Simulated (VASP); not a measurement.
# Find the fault: AlRu, energy difference of two geometries

AlRu, Pm-3m (no. 221), 2 atoms in the cell. LAK, energy difference of two geometries; PAW potentials Ru_pv, Al (PBE set).

The run ends normally, but its results are wrong: energy difference 12.49 in place of 12.15 meV/atom.

The input:

INCAR:
```
METAGGA  = LAK            # meta-GGA
ISMEAR   = 0              # smearing method
SIGMA    = 2.0            # smearing width, eV
LWAVE    = F              # write WAVECAR
LCHARG   = F              # write CHGCAR
ISIF     = 2              # what is computed and relaxed
PREC     = Accurate       # precision mode
LASPH    = T              # aspherical terms in the spheres
LREAL    = F              # projectors in reciprocal space
ALGO     = Normal         # electronic algorithm
EDIFF    = 1E-6           # SCF threshold, eV
NELM     = 52             # most SCF steps
GGA_COMPAT= F            
ENCUT    = 310            # plane-wave cutoff, eV
LMIXTAU  = T            
KPAR     = 4             
```

KPOINTS:
```
Automatic mesh
0
Gamma
  12 12 12
  0 0 0
```

POSCAR.step1:
```
AlRu
1.0
    2.9916000000      0.0000000000      0.0000000000
    0.0000000000      2.9916000000      0.0000000000
    0.0000000000      0.0000000000      2.9916000000
Ru Al
1 1
Direct
    0.5000000000      0.5000000000      0.5000000000
    0.0000000000      0.0000000000      0.0000000000
```

POSCAR.step2:
```
AlRu
1.0
    2.9916000000      0.0000000000      0.0000000000
    0.0000000000      2.9916000000      0.0000000000
    0.0000000000      0.0000000000      3.0364740000
Ru Al
1 1
Direct
    0.5000000000      0.5000000000      0.5000000000
    0.0000000000      0.0000000000      0.0267415400
```

Commands (each step's output is kept before the next begins):
```
cat potpaw_PBE.64/Ru_pv/POTCAR potpaw_PBE.64/Al/POTCAR > POTCAR
cp POSCAR.step1 POSCAR
mpirun -np 4 vasp_std > vasp.out
cp POSCAR.step2 POSCAR
mpirun -np 4 vasp_std > vasp.out
```

## Answer

Cause: smearing far too wide.

Changes that mend it:
```
(all steps)
- ISMEAR = 0
- SIGMA = 2.0
+ ISMEAR = -1
+ SIGMA = 0.03
```

The faulty run was also given a lower NELM, to keep it short.

The working inputs serve as the yardstick here. Their own meshes and cutoffs needn't be converged.

Time and hardware: 3 timed runs behind this (inputs of 2 atoms) took 40 s to 52 min of wall time each, on 4 MPI ranks of Intel Xeon Platinum 8488C (Sapphire Rapids). For example: LAK relaxation, 52 min. The hosts were shared with other jobs, which can slow a run.
